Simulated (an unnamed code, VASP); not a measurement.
# SnO: VASP beside the unnamed code, part 2 of 2

Wanted: the spread between two codes on one cell, functional and k mesh. Of the first pair: The structure shown is frame 20 of the unnamed code's trajectory.

VASP 6.6.1 and the unnamed code.

So far. Step 3 (VASP: single point, LDA, pair 1): The run ends at a pressure of -4.07 GPa, with forces up to 0.80 eV/Å.

**5. The unnamed code: dynamics, LDA**

One frame of this run of dynamics is then solved in both programs, so the motion causes no difference.

The structure compared here is frame 40 of the unnamed code's trajectory.

This is the run of step 2 again, met here at its other cell.

**6. VASP: single point, LDA, pair 2**

The same cell, functional (in two slightly different forms), mesh and smearing now go to VASP, with its own data sets.

File INCAR:

```
SYSTEM = SnO
PREC = Accurate
ENCUT = 520
EDIFF = 1E-06
NELM = 120
ISMEAR = -1
SIGMA = 0.02
LREAL = .FALSE.
ALGO = Normal
GGA = PW92
NBANDS = 99
LORBIT = 11
LWAVE = .FALSE.
LCHARG = .FALSE.
ISIF = 2
LASPH = .TRUE.
GGA_COMPAT = .FALSE.
EFERMI = MIDGAP
KPAR = 4
```

File POSCAR:

```
SnO
1.0
    6.7100100000      0.0000000000      0.0000000000
   -3.3550050000     -5.6741040000     -4.2219700000
   -3.3550050000      5.6741040000     -4.2219700000
Sn O
8 8
Direct
    0.2383033956      0.1030853717      0.8792828119
    0.7383690033      0.1085696806      0.8758087020
    0.2347940846      0.6093177112      0.3752795265
    0.7508258930      0.6059627685      0.3923159971
    0.7399383047      0.1355689111      0.3497962147
    0.2322951995      0.1276411647      0.3535199994
    0.7420167469      0.6305956463      0.8532822590
    0.2490647059      0.6365869833      0.8641233486
    0.1266448064      0.3212156362      0.4173552205
    0.6141992064      0.3230826659      0.4286422397
    0.1195854536      0.8303670484      0.9289085978
    0.6203061550      0.8283314869      0.9160970619
    0.6390712185      0.6912416249      0.5779592458
    0.1276700780      0.6616502711      0.5788928877
    0.6347940134      0.1833077517      0.0732791023
    0.1231766594      0.1850005150      0.0781062811
```

File KPOINTS:

```
Automatic mesh
0
Gamma
4 4 4
0 0 0
```

PAW data sets: Sn_d and O (LDA family, release 64).

Command:

```console
> mpirun -np 4 vasp_std
```

The log of the run:

```text
[banner, memory and clock lines left out]
running    4 mpi-ranks, on    1 nodes
[...]
[... a notice as in an earlier step ...]

 LDA part: xc-table for (Slater(with rela. corr.)+PW92), standard interpolation
 POSCAR, INCAR and KPOINTS ok, starting setup
[...]
entering main loop
       N       E                     dE             d eps       ncg     rms          rms(c)
DAV:   1     0.246619496149E+04    0.24662E+04   -0.70850E+04  7916   0.239E+03
DAV:   2     0.495064704452E+03   -0.19711E+04   -0.18848E+04  7168   0.746E+02
DAV:   3    -0.437678006113E+02   -0.53883E+03   -0.50585E+03  7790   0.282E+02
DAV:   4    -0.113303983591E+03   -0.69536E+02   -0.67927E+02  8392   0.103E+02
[...]
DAV:  14    -0.100715847794E+03    0.94904E-05   -0.35996E-05  9544   0.355E-02    0.293E-02
DAV:  15    -0.100715838986E+03    0.88083E-05   -0.32478E-05  9368   0.356E-02    0.513E-03
DAV:  16    -0.100715839618E+03   -0.63238E-06   -0.76503E-06  7672   0.179E-02
   1 F= -.10071584E+03 E0= -.10071584E+03  d E =-.528284E-17
```

Hardware: 4 MPI ranks of AMD EPYC 7R43 (Zen 3), shared host.

Parts of OUTCAR (step 6):

```text
  Total       -6.6992748     -0.8184134     -3.1543855     -0.1201498     -0.0730700      0.7507200
  in kB      -33.3866446     -4.0786620    -15.7202612     -0.5987812     -0.3641533      3.7413039
  external PRESSURE =     -17.7285226 kB  Pullay stress =       0.0000000 kB

 POSITION                                       TOTAL-FORCE (eV/Angst)
 -----------------------------------------------------------------------------------
     -1.69683      4.40423     -4.14753        -0.270351     -0.388851     -0.548551
      1.65187      4.35339     -4.15602         0.426532     -0.263264     -0.145129
     -1.72786     -1.32796     -4.15694         0.730681      0.323974     -0.078518
      1.68882     -1.21225     -4.21470        -0.173150     -0.532549      0.274758
      3.33659      1.21555     -2.04920        -0.013815      0.423780     -0.129427
     -0.05559      1.28166     -2.03145         0.442514      0.167491      0.293976
      0.00052      1.26355     -6.26489        -0.383340     -0.173839     -0.047965
     -3.36366      1.29107     -6.33595         0.080099      0.347847     -0.158376
     -1.62812      0.54551     -3.11822        -0.682047     -0.411821     -0.573788
      1.59924      0.59896     -3.17376         0.341923     -0.081616      0.032451
     -5.09996      0.55913     -7.42761         0.489235      0.211020      0.147718
     -1.69031      0.49799     -7.36493         0.062203      0.352827      0.073719
      0.03000     -0.64278     -5.35853        -0.399338      0.201828      0.286113
     -3.30536     -0.46957     -5.23754        -0.374016     -0.044414     -0.065425
      3.39862     -0.62431     -1.08330        -0.601262      0.017918      0.110399
     -0.05621     -0.60653     -1.11083         0.324134     -0.150331      0.528045
 -----------------------------------------------------------------------------------
    total drift:                                0.000003      0.000160      0.001127

  FREE ENERGIE OF THE ION-ELECTRON SYSTEM (eV)
  ---------------------------------------------------
  free  energy   TOTEN  =      -100.7158396181 eV

  energy  without entropy=     -100.7158396181  energy(sigma->0) =     -100.71583962

[... 2 parts as in an earlier step ...]

[... 1 further part left out ...]
[key lines of the parts left out:]
E-fermi :   5.4359
```

The run ends at a pressure of -1.77 GPa, with forces up to 0.98 eV/Å.

**7. Comparison**

Forces on 8 of the 16 atoms, those with the largest forces and the largest differences (eV/Å; atoms numbered as in POSCAR):

| atom | unnamed code x, y, z | VASP x, y, z |
| --- | --- | --- |
| Sn1 | -0.271, -0.295, -0.562 | -0.270, -0.389, -0.549 |
| Sn2 | 0.420, -0.168, -0.171 | 0.427, -0.263, -0.145 |
| Sn3 | 0.719, 0.410, -0.101 | 0.731, 0.324, -0.079 |
| Sn4 | -0.181, -0.437, 0.249 | -0.173, -0.533, 0.275 |
| Sn6 | 0.432, 0.071, 0.262 | 0.443, 0.167, 0.294 |
| O9 | -0.675, -0.397, -0.542 | -0.682, -0.412, -0.574 |
| O15 | -0.596, 0.019, 0.132 | -0.601, 0.018, 0.110 |
| O16 | 0.323, -0.151, 0.549 | 0.324, -0.150, 0.528 |

The forces differ by 41 meV/Å r.m.s., which is 12.1 % of the r.m.s. force of 0.336 eV/Å (both taken over all components).

**8. The unnamed code: dynamics, LDA**

One frame of this run of dynamics is then solved in both programs, so the motion causes no difference.

The structure compared here is frame 60 of the unnamed code's trajectory.

This is the run of step 2 again, met here at its other cell.

**9. VASP: single point, LDA, pair 3**

The same cell, functional (in two slightly different forms), mesh and smearing now go to VASP, with its own data sets.

INCAR is that of step 6.

File POSCAR:

```
SnO
1.0
    6.7100100000      0.0000000000      0.0000000000
   -3.3550050000     -5.6741040000     -4.2219700000
   -3.3550050000      5.6741040000     -4.2219700000
Sn O
8 8
Direct
    0.2299390729      0.1026834843      0.8783151964
    0.7332977334      0.1089430028      0.8736397725
    0.2332192114      0.6071331397      0.3756571217
    0.7583091724      0.6078097633      0.3987947365
    0.7399468608      0.1398050719      0.3455861080
    0.2230712698      0.1298499256      0.3451998734
    0.7328750219      0.6307644179      0.8471087077
    0.2501512282      0.6386222648      0.8686816715
    0.1075570927      0.3255756906      0.4076497942
    0.5996667457      0.3115331233      0.4282985192
    0.1088154631      0.8098777955      0.9216075064
    0.6199268915      0.8384518153      0.9269001412
    0.6017277684      0.6803339058      0.5614390107
    0.1107612477      0.6431807498      0.5810946477
    0.6126488386      0.1865243597      0.0667017410
    0.1311111191      0.1971615676      0.0716913612
```

KPOINTS is that of step 6.

Command:

```console
> mpirun -np 4 vasp_std
```

The log of the run:

```text
[... set-up lines as in an earlier step ...]
 entering main loop
       N       E                     dE             d eps       ncg     rms          rms(c)
DAV:   1     0.247171480233E+04    0.24717E+04   -0.71005E+04  7891   0.239E+03
DAV:   2     0.499799375896E+03   -0.19719E+04   -0.18854E+04  7152   0.745E+02
DAV:   3    -0.420210814689E+02   -0.54182E+03   -0.50728E+03  7760   0.283E+02
DAV:   4    -0.112981554095E+03   -0.70960E+02   -0.69361E+02  8413   0.104E+02
[...]
DAV:  14    -0.100466505341E+03    0.69427E-05   -0.38040E-05  9520   0.418E-02    0.236E-02
DAV:  15    -0.100466499277E+03    0.60636E-05   -0.18204E-05  9880   0.305E-02    0.630E-03
DAV:  16    -0.100466499420E+03   -0.14284E-06   -0.52732E-06  6576   0.112E-02
   1 F= -.10046650E+03 E0= -.10046650E+03  d E =-.225363E-17
```

OUTCAR, selected parts (step 9):

```text
  Total       -1.9372952      1.1614084     -0.5438462      0.3519208     -0.3378824     -1.6169939
  in kB       -9.6547444      5.7880192     -2.7103230      1.7538396     -1.6838777     -8.0584843
  external PRESSURE =      -2.1923494 kB  Pullay stress =       0.0000000 kB

 POSITION                                       TOTAL-FORCE (eV/Angst)
 -----------------------------------------------------------------------------------
     -1.74836      4.40102     -4.14175        -0.023666     -0.331959      0.133663
      1.62387      4.33897     -4.14843         0.053140     -0.487524     -0.346537
     -1.73236     -1.31342     -4.14931        -0.370401     -0.674669      0.182259
      1.71110     -1.18597     -4.24985        -0.751900     -0.545330      0.881750
      3.33656      1.16762     -2.04931        -0.603488      0.834273      0.348090
     -0.09698      1.22192     -2.00565        -0.006803      0.300690      0.384652
     -0.04067      1.22756     -6.23954        -0.849484      0.145502      0.160369
     -3.37850      1.30538     -6.36379         0.565721      1.237506      0.159115
     -1.73827      0.46570     -3.09566         0.370339      0.003267     -0.178842
      1.54163      0.66254     -3.12355         0.543996     -0.752658     -0.630587
     -5.07899      0.63397     -7.31028        -0.329490     -0.996055     -0.769765
     -1.76305      0.50186     -7.45326         0.529259      0.243105      0.197413
     -0.12856     -0.67462     -5.24273         0.775392      0.865250     -0.652548
     -3.36424     -0.35228     -5.16885         0.204103     -0.278075     -0.283094
      3.26130     -0.67989     -1.06911         0.071141      0.070111      0.024240
     -0.02225     -0.71193     -1.13509        -0.177858      0.366565      0.389822
 -----------------------------------------------------------------------------------
    total drift:                                0.001256     -0.000146     -0.001257

  FREE ENERGIE OF THE ION-ELECTRON SYSTEM (eV)
  ---------------------------------------------------
  free  energy   TOTEN  =      -100.4664994197 eV

  energy  without entropy=     -100.4664994197  energy(sigma->0) =     -100.46649942

[... 2 parts as in an earlier step ...]

[... 1 further part left out ...]
[key lines of the parts left out:]
E-fermi :   5.4972
```

The run ends at a pressure of -0.22 GPa, with forces up to 1.4 eV/Å.

**10. Comparison**

Forces on 9 of the 16 atoms, those with the largest forces and the largest differences (eV/Å; atoms numbered as in POSCAR):

| atom | unnamed code x, y, z | VASP x, y, z |
| --- | --- | --- |
| Sn3 | -0.352, -0.572, 0.159 | -0.370, -0.675, 0.182 |
| Sn4 | -0.744, -0.455, 0.850 | -0.752, -0.545, 0.882 |
| Sn5 | -0.597, 0.739, 0.320 | -0.603, 0.834, 0.348 |
| Sn6 | 0.004, 0.207, 0.348 | -0.007, 0.301, 0.385 |
| Sn7 | -0.827, 0.060, 0.133 | -0.849, 0.146, 0.160 |
| Sn8 | 0.552, 1.131, 0.139 | 0.566, 1.238, 0.159 |
| O10 | 0.537, -0.739, -0.596 | 0.544, -0.753, -0.631 |
| O11 | -0.331, -0.972, -0.730 | -0.329, -0.996, -0.770 |
| O13 | 0.767, 0.852, -0.621 | 0.775, 0.865, -0.653 |

The forces differ by 43 meV/Å r.m.s., which is 8.4 % of the r.m.s. force of 0.513 eV/Å (both taken over all components).

**11. Outcome**

* r.m.s. force difference (single point, LDA, pair 1): 12 % of the r.m.s. force
* r.m.s. force difference (single point, LDA, pair 2): 12 % of the r.m.s. force
* r.m.s. force difference (single point, LDA, pair 3): 8.4 % of the r.m.s. force

The r.m.s. force difference is 12 % of the r.m.s. force (single point, LDA, pair 1), beyond the 3 % picked in this series as the mark of a large difference. What causes the difference of the single point, LDA, pair 1 pair stays open here. What causes the difference of the single point, LDA, pair 2 pair stays open here. What causes the difference of the single point, LDA, pair 3 pair stays open here. How closely two codes agree says nothing of how well the functional describes the real material.

[Lines on the potential files, build, host, timing and source positions are cut from VASP's logs without a mark.]

[Logs are printed without paths, hosts, clocks, repeated set-up lines and the standing remarks that a program may print on its own settings, such as how far it seeks lower states.]

[Hosts, paths, dates, database ids (printed as entryN), source tags and the programs' standing remarks are cut or masked in the printed files.]

[VASP runs that did not converge can be left out without a line of their own.]
